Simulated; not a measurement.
**SnAs under changes of volume**

One of the cells (22.918 Å³/atom); the others are scaled copies at fixed shape and fractional positions:

```
Sn As
1.0
     0.00000    2.84050    2.84050
     2.84050    0.00000    2.84050
     2.84050    2.84050    0.00000
Sn As
1 1
Cartesian
  0.0000 0.0000 0.0000
  2.8405 2.8405 2.8405
```

| Item | Value |
| --- | --- |
| Program | unnamed code |
| Functional | r2SCAN |
| Potentials or basis | built-in PAW |
| Cutoff | 500 eV (not typed: the program's choice for these potentials) |
| k mesh | 8 × 8 × 8 |
| Occupations | fermi-dirac, width 0.05 eV |
| Spin | no spin polarisation |

```csv
volume (Å³/atom),energy over the lowest point (meV/atom),pressure (GPa)
21.543,55.91,8.8
22.002,34.08,6.6
22.460,18.32,4.6
22.918,7.81,2.9
23.377,?,?
23.835,0.00,-0.1
24.294,2.04,-1.4
```

Problem. What does the run at 23.377 Å³/atom give?

Solution. Energy over the lowest point 1.83 meV/atom; pressure 1.3 GPa.

Worked out: A Birch-Murnaghan fit of order 3 (a polynomial in V^(-2/3)) to the other rows has its minimum at 23.81 Å³/atom with B0 = V·E''(V) = 67 GPa and B' = 5.0. It gives 1.82 meV/atom at 23.377 Å³/atom, against the run's 1.83, and -dE/dV = 1.3 GPa, against 1.3.

Energies are extrapolated to zero smearing.

Caveats: the PAW data sets come from PBE, with cores solved anew for the run's functional, which leaves a small shift of forces and pressure.

Time and hardware: 7 timed runs behind this (r2SCAN single point; inputs of 2 atoms) needed 1.7 to 2.2 s of wall time each (median 2 s), on 2 threads of AMD EPYC 7R13 (Zen 3). Launch command: `dft run input.yaml --threads 2 --pin off --max-ram 5632MiB --backend cpu --events-out ev --progress --plain --runs-dir out`. The hosts were shared, and the program was a development build.
